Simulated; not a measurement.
## Varying the input for Bi2TeO2

The reference input for the program (plane-wave DFT with PAW):

```yaml
crystal:
  lattice:
    - [2.8205633777, -2.8204861092, 0.0]
    - [2.8205633777, 2.8204861092, 0.0]
    - [-2.811494715, 0.0, 6.3727897409]
  atoms:
    - { symbol: Bi, position: [0.65328325, 0.65525351, 0.30786897] }
    - { symbol: Bi, position: [0.34474649, 0.34671675, 0.69213103] }
    - { symbol: Te, position: [0.99558864, 0.00441136, 0.0] }
    - { symbol: O, position: [0.74818802, 0.25181198, 0.5] }
    - { symbol: O, position: [0.24803161, 0.75196838, 0.5] }
basis:
  ecutwfc: 420
kpoints:
  mp_grid: { grid: [4, 4, 2] }
hamiltonian:
  xc: pbe
scf:
  occupations: { method: gaussian, width: 0.1 }
output:
  forces: true
  stress: true
  eigenvalues: true
```

Command:

```bash
dft run input.yaml --threads 1 --pin off --max-ram 1331MiB --backend cpu --events-out ev --progress --plain --runs-dir out
```

The run converges in 7 SCF iterations on 14 irreducible k-points: pressure 2.99 GPa, largest force 0.319 eV/Å, no gap.

These settings were drawn at random to show what each does; none of the numbers is a converged property of the crystal. Each trial's input is given as a difference from the reference's; energies are extrapolated to zero smearing where there is one, and pressure is positive in compression.

**Question.** Trial 1:

```diff
 hamiltonian:
+  dispersion: d3bj
 scf:
-  occupations: { method: gaussian, width: 0.1 }
+  occupations: { method: tetrahedron_uncorrected }
 output:
-  stress: true
+  stress: false
```

What happens?

**Answer.** The run converges in 8 SCF iterations on 14 irreducible k-points: largest force 0.400 eV/Å, no gap. It warns that the printed bands weren't solved further after the SCF.

**Question.** Trial 2 (volume scaled):

```diff
 crystal:
   lattice:
-    - [2.8205633777, -2.8204861092, 0.0]
-    - [2.8205633777, 2.8204861092, 0.0]
-    - [-2.811494715, 0.0, 6.3727897409]
+    - [2.7920708905, -2.7919944026, 0.0]
+    - [2.7920708905, 2.7919944026, 0.0]
+    - [-2.7830938367, 0.0, 6.308413726]
```

What does the program give?

**Answer.** The run converges in 7 SCF iterations on 14 irreducible k-points: energy 17.6 meV per atom above the reference, pressure 6.37 GPa, largest force 0.673 eV/Å, no gap.

**Question.** Trial 3:

```diff
 kpoints:
-  mp_grid: { grid: [4, 4, 2] }
+  mp_grid: { kspacing: 0.99 }
 scf:
-  occupations: { method: gaussian, width: 0.1 }
+  occupations: { method: gaussian, width: 0.072 }
+  n_extra_bands: 30
+  max_iter: 300
```

What happens?

**Answer.** The run converges in 9 SCF iterations on 3 irreducible k-points: energy 86.9 meV per atom above the reference, pressure 3.81 GPa, largest force 0.670 eV/Å.

**Question.** Trial 4 (origin moved):

```diff
 crystal:
   atoms:
-    - { symbol: Bi, position: [0.65328325, 0.65525351, 0.30786897] }
-    - { symbol: Bi, position: [0.34474649, 0.34671675, 0.69213103] }
-    - { symbol: Te, position: [0.99558864, 0.00441136, 0.0] }
-    - { symbol: O, position: [0.74818802, 0.25181198, 0.5] }
-    - { symbol: O, position: [0.24803161, 0.75196838, 0.5] }
+    - { symbol: Bi, position: [1.33628325, 1.46125351, 0.78786897] }
+    - { symbol: Bi, position: [1.02774649, 1.15271675, 1.17213103] }
+    - { symbol: Te, position: [1.67858864, 0.81041136, 0.48] }
+    - { symbol: O, position: [1.43118802, 1.05781198, 0.98] }
+    - { symbol: O, position: [0.931031615, 1.557968385, 0.98] }
 basis:
+  ecutrho_ratio: 3
```

What happens?

**Answer.** The run converges in 7 SCF iterations on 14 irreducible k-points: energy 0.04 meV per atom above the reference, pressure 2.99 GPa, largest force 0.319 eV/Å, no gap. It warns that the density cutoff lies under the recommended one.

**Question.** Trial 5:

```diff
 kpoints:
-  mp_grid: { grid: [4, 4, 2] }
+  mp_grid: { kspacing: 0.98 }
 hamiltonian:
-  xc: pbe
+  xc: lda
+  hubbard: { sites: [{ species: O, l: p, u_eff: 8.2 }] }
 scf:
-  occupations: { method: gaussian, width: 0.1 }
+  occupations: { method: tetrahedron }
```

How does this run end?

**Answer.** The run converges in 10 SCF iterations on 6 irreducible k-points: pressure -5.30 GPa, largest force 1.201 eV/Å, no gap. It warns that the printed bands weren't solved further after the SCF; that the count of filled bands differs between k-points; that forces and stress under tetrahedra may miss the energy's slope. Under a U the state reached may not be the lowest.

**Question.** Trial 6 (atoms moved):

```diff
 crystal:
   atoms:
-    - { symbol: Bi, position: [0.65328325, 0.65525351, 0.30786897] }
-    - { symbol: Bi, position: [0.34474649, 0.34671675, 0.69213103] }
-    - { symbol: Te, position: [0.99558864, 0.00441136, 0.0] }
-    - { symbol: O, position: [0.74818802, 0.25181198, 0.5] }
-    - { symbol: O, position: [0.24803161, 0.75196838, 0.5] }
+    - { symbol: Bi, position: [0.6430044061, 0.6459844041, 0.3107504666] }
+    - { symbol: Bi, position: [0.3458808473, 0.3493487745, 0.6907204796] }
+    - { symbol: Te, position: [0.9937345484, 0.0060079925, 0.00735403] }
+    - { symbol: O, position: [0.7499500394, 0.2564285569, 0.508424125] }
+    - { symbol: O, position: [0.2450110318, 0.752032767, 0.5051676808] }
 kpoints:
-  mp_grid: { grid: [4, 4, 2] }
+  mp_grid: { grid: [2, 2, 1] }
 hamiltonian:
-  xc: pbe
+  xc: pbesol
```

What does the program give?

**Answer.** The run converges in 9 SCF iterations on 4 irreducible k-points: pressure 0.32 GPa, largest force 0.883 eV/Å.

**Question.** Trial 7:

```diff
 crystal:
   atoms:
-    - { symbol: Bi, position: [0.34474649, 0.34671675, 0.69213103] }
+    - { symbol: Bi, position: [0.34474649, 0.34671675, 0.69213103], spin: 0.1 }
 kpoints:
-  mp_grid: { grid: [4, 4, 2] }
+  mp_grid: { grid: [2, 2, 1] }
 hamiltonian:
+  dispersion: d4
 scf:
-  occupations: { method: gaussian, width: 0.1 }
+  occupations: { method: cold, width: 0.062 }
+  lower_state_search: "off"
+  mixing: { ndim: 3 }
+  convergence: { dr2_threshold: "1e-11 eV" }
+  max_iter: 84
 output:
+  populations: true
+magnetization:
+  spin_polarized: true
```

What does the program give?

**Answer.** The run converges in 31 SCF iterations on 4 irreducible k-points: pressure 1.16 GPa, largest force 0.783 eV/Å, no gap, cell moment 0.82 μB. It warns that the state wasn't tested for a lower one.

**Question.** Trial 8:

```diff
 kpoints:
-  mp_grid: { grid: [4, 4, 2] }
+  mp_grid: { kspacing: 0.66 }
 scf:
+  eigensolver: { mixed_precision: false }
+  max_iter: 82
```

What happens?

**Answer.** The run converges in 7 SCF iterations on 8 irreducible k-points: energy 16.3 meV per atom above the reference, pressure 2.84 GPa, largest force 0.560 eV/Å.

Wall time of the runs with 5 atoms in the input: PBEsol single point, 3.2 s; LDA+U single point, 7 s; PBE single point (5 runs), 3.2 to 9.4 s each; PBE+D3(BJ) single point, 9.4 s; PBE+D4 single point, 13 s. They ran on one thread (processor not recorded). Each time covers all that its run computed. The program was a development build.
